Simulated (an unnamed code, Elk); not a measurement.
Bi: a sweep of one setting

```xyz
2
Lattice="2.2730 1.3123 3.9540 -2.2730 1.3123 3.9540 0.0000 -2.6246 3.9540" Properties=species:S:1:pos:R:3 pbc="T T T"
Bi    0.0000    0.0000    2.7744
Bi    0.0000    0.0000    9.0876
```

Atom numbers follow the list: Bi1, Bi2.

Structure: COD 9009658, as refined from experiment and not relaxed.

Spin–orbit coupling is left out, though it moves levels of the heavy atoms by tenths of an eV or more.

Sphere radii of the base run: Bi 2.68 bohr.

Computed with DFT, PBE, all-electron APW+lo, Dirac cores, scalar-relativistic bands (Elk 11.2.3 with local patches).

Settings: a Γ-centred 8×8×8 k mesh, Fermi–Dirac smearing of 0.0544 eV, R·Kmax = 8 on the mean sphere radius, lmax = 10, no spin polarisation; the unnamed code's LAPW agrees with Elk's plain run of this crystal in finding no gap (where the two part, Elk's levels and gaps are left out). One setting is then changed at a time. Where lmaxapw falls under 7, lmaxo is cut to it too; an energy that falls with a smaller angular cutoff is a truncation error, not a better state.

```tsv
lmaxapw	free energy less the base's (meV/atom)	Bi1 1s below the Fermi level (eV)	charge in the sphere of Bi1 (e)	loops	basis size at Γ
10 (base)	0.0	90518.62	80.907	17	241
4	?	90518.62	80.908	17	241
5	?	90518.62	80.907	17	241
6	-8.9	90518.62	80.907	17	241
8	-1.5	90518.62	80.907	17	241
12	0.1	90518.62	80.907	17	241
```

Question: What belongs in the row "5", column "free energy less the base's (meV/atom)"?

Answer: -20.3.

Question: What belongs in the row "4", column "free energy less the base's (meV/atom)"?

Answer: -65.4.

Wall times with 2 atoms in the input: unnamed code, 51 s, on one thread of Arm Neoverse N1 (where recorded). Some hosts were shared with other jobs. The unnamed code was a development build.
